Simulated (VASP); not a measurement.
Crystal: TaRu.

```
CELL_PARAMETERS angstrom
3.00700 0.02134 0.13669
0.02134 3.07805 0.17508
0.15174 0.19435 3.41225
ATOMIC_POSITIONS crystal
Ta 0.50032 0.49994 0.49952
Ru 0.99968 0.00006 0.00048
```

The cell isn't the ideal one: cell sheared at random, sigma 0.1, atoms nudged by 0.01 Å.

* Program: VASP 6.6.1
* Task: relaxation of cell and atoms
* Functional: PBEsol
* Potentials or basis: VASP PAW PBE potentials, release 64 (Ta_pv, Ru_pv)
* Cutoff: 600 eV
* k mesh: 9 × 9 × 8
* Occupations: methfessel-paxton, width 0.2 eV
* Spin: no spin polarisation

At the start: pressure -0.5 GPa; volume 15.71 Å³/atom.

**Question.** How do energy, volume and symmetry change on relaxing?

**Answer.** Over 10 steps the energy falls by 81.8 meV/atom and the volume is 15.50 Å³/atom (-1.3 %); space group P4/mmm (No. 123, to 0.05 Å).

Step by step:
| step | energy change (eV) | largest force (eV/Å) | pressure (GPa) | volume (Å³) |
| --- | --- | --- | --- | --- |
| 1 | 0.0000 | 0.0313 | -0.52 | 31.42 |
| 2 | -0.1558 | 0.0070 | -0.30 | 31.06 |
| 3 | -0.1570 | 0.0066 | 0.16 | 31.01 |
| 4 | -0.1629 | 0.0029 | -0.61 | 31.07 |
| 5 | -0.1631 | 0.0023 | -0.68 | 31.08 |
| 6 | -0.1631 | 0.0021 | -0.71 | 31.08 |
| 7 | -0.1619 | 0.0005 | 2.15 | 30.76 |
| 8 | -0.1634 | 0.0016 | 0.14 | 30.99 |
| 9 | -0.1636 | 0.0006 | 0.05 | 31.00 |
| 10 | -0.1636 | 0.0001 | 0.01 | 31.00 |

Final structure:
```
Ta Ru
1.0
     3.02872   -0.00008    0.00022
     0.00078    3.02963    0.00126
    -0.00031   -0.00148    3.37858
Ta Ru
1 1
Cartesian
  1.5146 1.5140 1.6900
  -0.0003 -0.0015 3.3786
```

Caveat: the PAW data sets were made with another functional, which shifts forces and pressure a little.

Cost: the PBEsol cell relaxation behind this (2 atoms in its input) took 14 min of wall time on one MPI rank of AMD EPYC 7R13 (Zen 3). Command: `mpirun -np 1 vasp_std > vasp.out`. The host was shared with other jobs, which can slow a run.
